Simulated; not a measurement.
Structure from Materials Project entry mp-1534 (possibly hypothetical), not relaxed further.

An input for YS and the output that it gave: DFT, LDA, all-electron LAPW, scalar-relativistic.

```yaml
crystal:
  lattice:
    - [0.0, 2.7624959638, 2.7624959638]
    - [2.7624959638, 0.0, 2.7624959638]
    - [2.7624959638, 2.7624959638, 0.0]
  atoms:
    - { symbol: "Y", position: [0.5, 0.5, 0.5] }
    - { symbol: S, position: [0.0, 0.0, 0.0] }
kpoints:
  mp_grid: { grid: [10, 10, 10] }
  band_path:
    path:
      - [0.0, 0.0, 0.0]
      - [0.5, 0.0, 0.5]
      - [0.625, 0.25, 0.625]
      - [0.375, 0.375, 0.75]
      - [0.0, 0.0, 0.0]
      - [0.5, 0.5, 0.5]
      - [0.5, 0.25, 0.75]
      - [0.5, 0.0, 0.5]
    npoints: 8
scf:
  occupations: { method: fermi_dirac, width: 0.03 }
hamiltonian:
  xc: lda
  pseudopotentials: { kind: all_electron, lapw: { basis_error: 0.00025 } }
output:
  forces: true
  stress: true
  eigenvalues: true
  populations: true
  dos: { projected: true, de: 0.2, e_range: [-14, 8] }
```

What the program printed:

```
Y: projections on atomic orbitals take those of the free atom 1s2 2s2 2p6 3s2 3p6 3d10 4s2 4p6 4d1 5s2, of charge +0.00 (hamiltonian.pseudopotentials.projection_atoms)
S: projections on atomic orbitals take those of the free atom 1s2 2s2 2p6 3s2 3p4, of charge +0.00 (hamiltonian.pseudopotentials.projection_atoms)
LAPW: plane waves up to 7.575 Å⁻¹, error target 2.5e-4 eV per atom; small_component_spin mean_spin; S in spheres of 1.272 Å, 14 of its electrons in bands, Dirac shells []; Y in spheres of 1.491 Å, 27 of its electrons in bands, Dirac shells []
Engine: dft
Pseudopotentials: kind: all_electron
Pseudopotential: Y, LAPW, valence charge 27, Koelling and Harmon's equation, gaussian nucleus
Pseudopotential: S, LAPW, valence charge 14, Koelling and Harmon's equation, gaussian nucleus
Functional definition: SPW92
  exchange = slater_x
  correlation = pw_c
Crystal: 2 atoms, lattice volume = 42.163 Å³
Basis set: ecut = 218.63239070642 eV, 331 PW (Γ), exchange–correlation at level 2
Bands: 25, of which v1, the nominal top of the filled ones, is band 21 counted from 1 (20 counted from 0)
Symmetry: 48 space group operations
Space group: Fm-3m (ITA 225), of the structure as read, at distance tolerance 3.5e-5 Å
k-points: 47 of 1000
Non-local potential: Y, projectors of the file, none
Non-local potential: S, projectors of the file, none
Initial density: superposition of atomic densities (chi_scale 0.1, normalization cell, long waves kept (reshape's long-wave potential 0.00 eV rms))
Initial wavefunctions: plane waves of lowest kinetic energy (no species holds an atomic orbital)
Functional: x = slater, c = lda
iter 1 solved again at ethr=1.48e-3 eV; its pass at ethr=1.00e-1 eV (dr2=6.06e-1 eV) is discarded
SCF iter   1: F=—  HF=-102851.151072 eV  |F-HF|=—  |Δ(HF+E_count)|=         —  Δρ=2.71e-2  dr2=6.06e-1  ethr=1.48e-3  ⟨swp⟩=2.0  Hψ=7435  notcnv=0
preconditioner: auto → Kerker (q_TF=auto, 2.716 Å⁻¹)  [metal: Δε(μ)=0.072 eV  Ē_g=9.695 eV  σ=0.030 eV  W_gap=0.48  n_scr=14 (ndim 8)  ℏωp=17.2 eV  f_vac=0.000  D(μ)=1.06/eV (n_scr^D=8)]
SCF iter   2: F=—  HF=-102850.978148 eV  |F-HF|=—  |Δ(HF+E_count)|=   1.73e-1  Δρ=1.50e-2  dr2=1.94e-1  ethr=1.48e-3  ⟨swp⟩=2.0  Hψ=3756  notcnv=0
SCF iter   3: F=—  HF=-102850.948487 eV  |F-HF|=—  |Δ(HF+E_count)|=   2.97e-2  Δρ=8.77e-3  dr2=6.85e-2  ethr=4.73e-4  ⟨swp⟩=2.0  Hψ=3610  notcnv=0
iter 4 solved again at ethr=2.22e-6 eV; its pass at ethr=1.67e-4 eV (dr2=9.11e-4 eV) is discarded
SCF iter   4: F=—  HF=-102850.938111 eV  |F-HF|=—  |Δ(HF+E_count)|=         —  Δρ=1.80e-3  dr2=9.19e-4  ethr=2.22e-6  ⟨swp⟩=2.5  Hψ=6153  notcnv=0
the basis was enlarged: its passes take 59.2 KiB over the memory plan, 1 of 1 planned eigensolver slots
SCF iter   5: F=—  HF=-102850.936293 eV  |F-HF|=—  |Δ(HF+E_count)|=   1.82e-3  Δρ=4.68e-4  dr2=7.46e-5  ethr=2.22e-6  ⟨swp⟩=2.8  Hψ=3632  notcnv=0
SCF iter   6: F=—  HF=-102850.936293 eV  |F-HF|=—  |Δ(HF+E_count)|=   2.51e-8  Δρ=2.19e-4  dr2=3.08e-5  ethr=1.82e-7  ⟨swp⟩=2.0  Hψ=3562  notcnv=0
SCF iter   7: F=—  HF=-102850.936290 eV  |F-HF|=—  |Δ(HF+E_count)|=   3.05e-6  Δρ=7.68e-5  dr2=4.20e-6  ethr=7.52e-8  ⟨swp⟩=2.0  Hψ=3561  notcnv=0
SCF iter   8: F=—  HF=-102850.936289 eV  |F-HF|=—  |Δ(HF+E_count)|=   9.44e-7  Δρ=2.64e-5  dr2=4.89e-7  ethr=1.02e-8  ⟨swp⟩=2.1  Hψ=3565  notcnv=0
SCF iter   9: F=-102850.936289 eV  HF=-102850.936289 eV  |F-HF|=6.30e-8  |Δ(HF+E_count)|=   4.99e-9  Δρ=1.02e-5  dr2=7.78e-8  ethr=1.19e-9  ⟨swp⟩=2.0  Hψ=3561  notcnv=0
SCF 1 converged in 9 iterations: F = -102850.936289 eV  dr2 = 7.78e-8
NSCF: frozen V_eff on 57 k-points
SCF converged after 9 iterations
Free energy (F): -102850.936289 eV
Harris-Foulkes:  -102850.936289 eV  (|F-HF|=6.30e-8)
Internal energy: -102850.932800 eV  (E = F + TS)
E sigma→0 (E₀):  -102850.934545 eV
Entropy (-TS):   -0.003489 eV (-1.745 meV/atom)
Fermi energy:    13.461240 eV
--- Per-component energies (eV) ---
  E_band       = -4210.133190
  E_kinetic    = 105732.080215
  E_xc         = -3547.825555
  E_electrostatic = -205035.187459  (all electrons and nuclei)
  E_smearing   = -0.003489  (= −TS)
  E_closure    = 0.000000  (closes the sum)
  E_atoms      = -102836.769740  (free atoms, spherical and without spin; not in F)
  Σ components = -102850.936289   (vs F -102850.936289, Δ=0.00e0)
  Basis errors (estimates in eV, not in F): energy 8.1e-5 per atom: plane waves 7.0e-5 (4.0e-5 summed), levels above the bands 7.9e-21, relativity 2.7e-9, radial functions 1.1e-5, core shells 3.6e-7; eigenvalues (radial functions only) 5.1e-7; not estimated: angular momenta, meshes, grids; target (lapw.basis_error) 2.5e-4; muffin-tin radii S 1.272 Å, Y 1.491 Å
--- Forces (eV/Å), atoms counted from 1 ---
  atom   1  Y      0.00000000     0.00000000    -0.00000000
  atom   2  S     -0.00000000     0.00000000    -0.00000000
  max |Σ_I F_I| component: 6.74e-31 eV/Å
--- Stress (GPa, compression-positive) ---
       -5.713241       0.000000      -0.000000
        0.000000      -5.713241       0.000000
       -0.000000       0.000000      -5.713241
  P = ⅓ Tr σ = -5.7132 GPa (-57.132 kbar)
--- Band table (eV; the first three rows and the last of 47) ---
  k-point 0: bands = ["-267.8205", "-267.8205", "-267.8205", "-192.5030", "-138.1955", "-138.1955", "-138.1955", "-133.0694", "-133.0694", "-133.0662", "-133.0662", "-133.0662", "-29.8378", "-9.8142", "-9.8142", "-9.8142", "-1.5222", "10.0709", "10.0709", "10.0709", "13.2408", "13.2408", "13.2408", "14.0588", "14.0588"]
  k-point 1: bands = ["-267.8205", "-267.8205", "-267.8205", "-192.5030", "-138.1955", "-138.1955", "-138.1955", "-133.0694", "-133.0694", "-133.0662", "-133.0662", "-133.0662", "-29.8352", "-9.8562", "-9.8172", "-9.8172", "-1.4136", "9.5162", "9.7900", "9.7900", "13.3544", "13.4389", "13.4389", "14.5097", "14.5097"]
  k-point 2: bands = ["-267.8205", "-267.8205", "-267.8205", "-192.5030", "-138.1955", "-138.1955", "-138.1955", "-133.0694", "-133.0694", "-133.0662", "-133.0662", "-133.0662", "-29.8284", "-9.9634", "-9.8250", "-9.8250", "-1.1217", "8.4392", "9.2308", "9.2308", "13.5607", "13.9562", "13.9562", "15.6277", "15.6277"]
  k-point 46: bands = ["-267.8205", "-267.8205", "-267.8205", "-192.5030", "-138.1955", "-138.1955", "-138.1955", "-133.0694", "-133.0694", "-133.0662", "-133.0662", "-133.0662", "-29.8021", "-10.0518", "-9.9958", "-9.9580", "-0.6723", "8.1572", "8.1580", "8.4715", "13.3908", "15.1286", "16.0312", "16.7858", "17.1498"]
--- Löwdin populations: 2 sites ---
  site symbol       q [e]
     0      Y     38.6796
     1      S     16.2422
  spilling = 0.001422 (of n_electrons = 55.000000)
```

Spin polarisation is left out, and whether a magnetic state lies lower isn't shown here.

Cost: the run behind this (2 atoms in its input) took 15 s of wall time on one thread (processor not recorded). The program was a development build.
